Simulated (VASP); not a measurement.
A run of VASP 6.6.1:

File INCAR:

```
PREC = Accurate
ENCUT = 600
EDIFF = 1E-6
ISMEAR = 0
SIGMA = 0.02
LREAL = False
LASPH = True
NELM = 100
ALGO = Normal
ISIF = 3
LWAVE = False
LCHARG = False
GGA = PE
IBRION = 2
NSW = 100
EDIFFG = -0.01
```

KPOINTS

```
regular mesh
0
Gamma
  6 6 6
```

File POSCAR:

```
AlH3
1.0
    2.2037023654      1.2723081539      3.9035311381
   -2.2037023654      1.2723081539      3.9035311381
    0.0000000000     -2.5446163078      3.9035311381
Al H
2 6
Direct
    0.0000000000      0.0000000000      0.0000000000
    0.5000000000      0.5000000000      0.5000000000
    0.8826197700      0.2500000000      0.6173802300
    0.2500000000      0.6173802300      0.8826197700
    0.3826197700      0.1173802300      0.7500000000
    0.7500000000      0.3826197700      0.1173802300
    0.1173802300      0.7500000000      0.3826197700
    0.6173802300      0.8826197700      0.2500000000
```

Potentials or basis: VASP PAW PBE potentials, release 64 (Al, H).

Launch:

```sh
$ cat potpaw_PBE.64/Al/POTCAR potpaw_PBE.64/H/POTCAR > POTCAR
$ mpirun -np 1 vasp_std > vasp.out
```

Hardware: 1 thread of Intel(R) Xeon(R) Platinum 8375C CPU @ 2.90GHz (Ice Lake) (shared host).

Problem. How long does it take, and how much memory?

Solution. Wall time 3.6 min on 1 thread of Intel(R) Xeon(R) Platinum 8375C CPU @ 2.90GHz (Ice Lake), with other jobs on the host, peak memory 0.24 GiB. Counts: scf iterations 44, k points 32, ion steps 9.
